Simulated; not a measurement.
HoSi2Ir2, 5 atoms in the cell. Symmetry: I4/mmm, No. 139, tetragonal system. Conventional cell: a = 4.042 Å, b = 4.042 Å, c = 9.707 Å, α = 90.00°, β = 90.00°, γ = 90.00°. Ir (site symmetry -4m2) is surrounded by 4 Si at 2.36 Å. Ho (site symmetry 4/mmm) has 8 Si at 3.11 Å and 8 Ir at 3.16 Å as nearest neighbours. Si (site symmetry 4mm) is surrounded by 4 Ir at 2.36 Å and 1 Si at 2.43 Å. 

```yaml
Program: an electronic-structure code
Task: single point
Functional: PBE
Potentials_or_basis: built-in PAW
Cutoff: "420 eV (not typed: the program's choice for these potentials)"
k_mesh: 9 × 9 × 9
Occupations: gaussian, width 0.014 eV
Spin: collinear spin, ferromagnetic start
Starting_moments: "[0.6, 0.6, 4.0, 0.0, 0.0] μB"
```

Potentials or basis: built-in PAW.

Run with:

```sh
$ dft run input.yaml --threads 2 --pin off --max-ram 5632MiB --backend cpu --events-out ev --progress --plain --runs-dir out
```

Hardware: 2 threads of AMD EPYC 9R14 (Zen 4), on a shared host.

Question: How long does it take, and how much memory?

Answer: It took 120 s on 2 threads of AMD EPYC 9R14 (Zen 4) (shared host), peak memory 1.1 GiB. Counts: scf iterations 50, plane waves 1573, k points 125, bands 41.
